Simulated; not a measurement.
**ScPd (Pm-3m), a vibration from a frozen displacement**

Computed with an electronic-structure code, DFT LDA, scalar-relativistic, plane waves, PAW. Cutoff 420 eV, Γ-centred 14×14×14 k-points, Gaussian smearing of 0.15 eV. No spin polarisation. Energies are free energies at this smearing, counted from the undisturbed cell; pressure is positive in compression.

Zero of the scan (as given, not relaxed at this level; it stands at -6.0 GPa, and it needn't be the usual structure):

```
CELL_PARAMETERS angstrom
3.28300 0.00000 0.00000
0.00000 3.28300 0.00000
0.00000 0.00000 3.28300
ATOMIC_POSITIONS crystal
Sc 0.50000 0.50000 0.50000
Pd 0.00000 0.00000 0.00000
```

Every Sc atom is moved by x along the Cartesian unit vector (-0.577, -0.577, -0.577); the cell and all other atoms stay fixed. The cell's volume is 35.38 Å³; the moved atoms weigh 44.956 u together and the others 106.420 u. Some rows repeat others by symmetry and weren't run.

```
  x (Å)  ΔE (meV/cell) total force on the moved atoms along the move (eV/Å) pressure (GPa)
-0.5000         426.27                                                2.1457          2.4327
-0.4375         306.75                                                1.6927          0.3139
-0.3750         213.09                                                1.3160         -1.4513
-0.3125         140.92                                                1.0029         -2.8874
-0.2500          86.64                                                0.7420         -4.0215
-0.1250          20.62                                                0.3346         -5.4917
 0.0000           0.00                                                0.0000         -5.9820
 0.1250          20.62                                               -0.3346         -5.4917
 0.2500          86.64                                               -0.7420         -4.0215
 0.3125         140.92                                               -1.0029         -2.8874
 0.3750         213.09                                               -1.3160         -1.4513
 0.4375         306.75                                               -1.6927          0.3139
 0.5000         426.27                                               -2.1457          2.4327
```

Task: What frequency belongs to this motion?

Result: The force constant is k = −dF/dx = 2.677 eV/Å², from the parabola through x = -0.1250, 0 and 0.1250. In every cell the moved atoms swing against the rest, so the mass is μ = m₁m₂/(m₁ + m₂) = 31.605 u, and ν̃ = 521.5 cm⁻¹ × √(|k|/μ) = 152 cm⁻¹, at this cell's pressure of -6.0 GPa. To first order in x, and within 1 %, the force on every atom lies along the move and, within each of the two groups, in proportion to the atom's mass, so this is itself a mode at the zone centre of this cell.

Task: How far does the harmonic law reach?

Result: At x = -0.500 Å, kx²/2 = 334.63 meV against the computed 426.27 meV (+27.4 %): the well stiffens in this direction at large amplitude.

Task: The pressure changes with x². What does that say about the frequency under compression?

Result: With E = k(V)x²/2, k ∝ V^(−2γ) and x scaling with the cell as V^(1/3), P − P0 = −∂E/∂V = (2γ − 2/3) ΔE/V. At x = 0.2500 Å, V(P − P0) = 35.38 × 1.96056 / 160.2 eV = 432.99 meV and ΔE = 86.64 meV, so γ = 1/3 + V(P − P0)/(2ΔE) = 2.83. This is the Grüneisen parameter of the motion under uniform scaling of the cell: shrinking the cell evenly by 1 % in volume raises the frequency by about 2.83 %.

In a metal these slopes depend on the k mesh and the smearing.

Time and hardware: 6 of the runs behind this (LDA single point; inputs of 2 atoms) took 2 to 7.2 s of wall time each (median 7.1 s), on one thread (processor not recorded). The program was a development build.
